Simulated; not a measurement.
**Structures of SrO: which is lowest?**

Plane-wave DFT with scalar-relativistic PAW potentials, cutoff 420 eV, Γ-centred meshes chosen by cell and gap, Gaussian smearing with energies taken to zero width. Every cell was relaxed (cell and atoms) in a run of its own, within the symmetry of its start. Functional: PBE.

Relaxed structures (starts from databases or built by putting these elements on another compound's sites):
A. P6_3/mmc, 4 atoms in the computed cell, a = 4.290 Å, c = 5.184 Å; sites (symmetry × multiplicity) Sr -6m2 × 2, O -6m2 × 2; start: database
B. P6_3/mmc, 4 atoms in the computed cell, a = 3.577 Å, c = 6.243 Å; sites (symmetry × multiplicity) Sr -6m2 × 2, O -3m. × 2; start: database
C. Pm-3m, 2 atoms in the computed cell, a = 3.134 Å; sites (symmetry × multiplicity) Sr m-3m × 1, O m-3m × 1; start: built
D. Cmcm, 4 atoms in the computed cell, a = 3.539 Å, b = 12.415 Å, c = 3.631 Å; sites (symmetry × multiplicity) Sr m2m × 4, O m2m × 4; start: built
E. Fm-3m, 2 atoms in the computed cell, a = 5.195 Å; sites (symmetry × multiplicity) Sr m-3m × 4, O m-3m × 4; start: database
F. P4/nmm, 4 atoms in the computed cell, a = 4.487 Å, c = 3.237 Å; sites (symmetry × multiplicity) Sr -4m2 × 2, O 4mm × 2; start: built

Q: Rank them by energy. Could pressure change the order?

A:
| structure | group | E − E(lowest) (meV/atom) | V (Å³/atom) | gap on mesh (eV) |
| --- | --- | --- | --- | --- |
| E | Fm-3m | 0.0 | 17.52 | 3.33 |
| A | P6_3/mmc | 51 | 20.66 | 2.61 |
| B | P6_3/mmc | 90 | 17.29 | 2.97 |
| D | Cmcm | 176 | 19.94 | 2.13 |
| F | P4/nmm | 408 | 16.29 | 3.14 |
| C | Pm-3m | 413 | 15.39 | 2.80 |

E is lowest, 51 meV/atom under A. C is denser by 2.14 Å³/atom, so pressure favours it: ΔE/ΔV, with ΔE in eV and 1 eV/Å³ = 160.2 GPa, gives about 31 GPa for equal enthalpy if both cells were rigid; at such pressures compression changes ΔV much, so this is a scale only. Other structures may lie lower than all of these, and vibrations aren't counted.

An odd mesh misses points on the zone edge, so a gap read on it can be too wide.

Timing: 6 timed runs behind this (PBE cell relaxation; inputs of 2 to 4 atoms) took 3.3 to 75 s of wall time each (median 18 s), on 1 to 4 threads of various Arm Neoverse processors. Launch command of the longest: `dft run input.yaml --threads 1 --pin off --max-ram 2560MiB --backend cpu --events-out ev --progress --plain --runs-dir out`. The hosts were shared, and the program was a development build.
